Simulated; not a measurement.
CoCN, 3 atoms in the cell. Symmetry: R3m, No. 160, trigonal system. Conventional cell: a = 2.804 Å, b = 2.804 Å, c = 10.821 Å, α = 90.00°, β = 90.00°, γ = 120.00°. Around Co (site symmetry 3m) lie 3 N at 1.99 Å and 3 C at 2.00 Å. Around N (site symmetry 3m) lie 1 C at 1.27 Å. Around C (site symmetry 3m) lie 1 N at 1.27 Å. The cell comes from a database or a generator and needn't be the stable form of this composition. The cell isn't the ideal one: another cell of the same crystal, with 3 atoms.

* Program: an electronic-structure code
* Task: single point
* Functional: PBE
* Potentials or basis: built-in PAW
* Cutoff: 420 eV (not typed: the program's choice for these potentials)
* k mesh: 11 × 11 × 11
* Occupations: gaussian, width 0.1 eV
* Spin: collinear spin, ferromagnetic start
* Starting moments: [2.0, 0.0, 0.0] μB

Potentials or basis: built-in PAW.

Launch:

```sh
$ dft run input.yaml --threads 2 --pin off --max-ram 5632MiB --backend cpu --events-out ev --progress --plain --runs-dir out
```

Hardware: 2 threads of AMD EPYC 7R43 64-Core Processor (Zen 3) (shared host).

Question: How long does it take, and how much memory?

Answer: Run time: 9 s on 2 threads of AMD EPYC 7R43 64-Core Processor (Zen 3), with other jobs on the host, peak memory 0.47 GiB. Counts: scf iterations 14, plane waves 499, k points 146, bands 18.
